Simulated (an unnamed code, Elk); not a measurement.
# TlI: functional and spin–orbit coupling in an all-electron code

```
CELL_PARAMETERS angstrom
4.19800 0.00000 0.00000
0.00000 4.19800 0.00000
0.00000 0.00000 4.19800
ATOMIC_POSITIONS crystal
Tl 0.00000 0.00000 0.00000
I 0.50000 0.50000 0.50000
```

Atoms are numbered in the order listed.

The cell is COD entry 9008795, as deposited and not checked against the literature; nothing was relaxed.

Theory: DFT, PBE, all-electron APW+lo, Dirac cores, scalar-relativistic bands (Elk 11.2.3 with local patches).

The runs use a Γ-centred 6×6×6 k mesh, Fermi–Dirac smearing of 0.0272 eV, R·Kmax = 8 on the mean sphere radius, lmax = 10, no spin polarisation; the unnamed code's LAPW agrees with Elk's plain run of this crystal within 0.15 eV in the gap (where the two part, Elk's levels and gaps are left out).

Sphere radii are held at Tl 2.80, I 2.60 bohr in all runs.

| run | gap on the k mesh (eV) | sphere charge Tl1 (e) | sphere charge I2 (e) |
| --- | --- | --- | --- |
| base (PBE) | ? | 79.399 | 50.928 |
| functional revPBE | 1.70 | 79.402 | 50.941 |
| functional LDA | ? | 79.401 | 50.913 |
| TB-mBJ exchange potential | ? | 79.393 | 51.029 |

**Question.** Give the missing entry: row "TB-mBJ exchange potential", column "gap on the k mesh (eV)".

**Answer.** 2.33.

**Question.** What belongs in the row "functional LDA", column "gap on the k mesh (eV)"?

**Answer.** 1.47.

**Question.** Give the missing entry: row "base (PBE)", column "gap on the k mesh (eV)".

**Answer.** 1.61.

TB-mBJ is a potential without an energy functional, made for band gaps.

Wall time of the runs with 2 atoms in the input: unnamed code, 26 s. They ran on one thread of Arm Neoverse N1 or Arm Neoverse V1 (where recorded). Some hosts were shared with other jobs. The unnamed code was a development build.
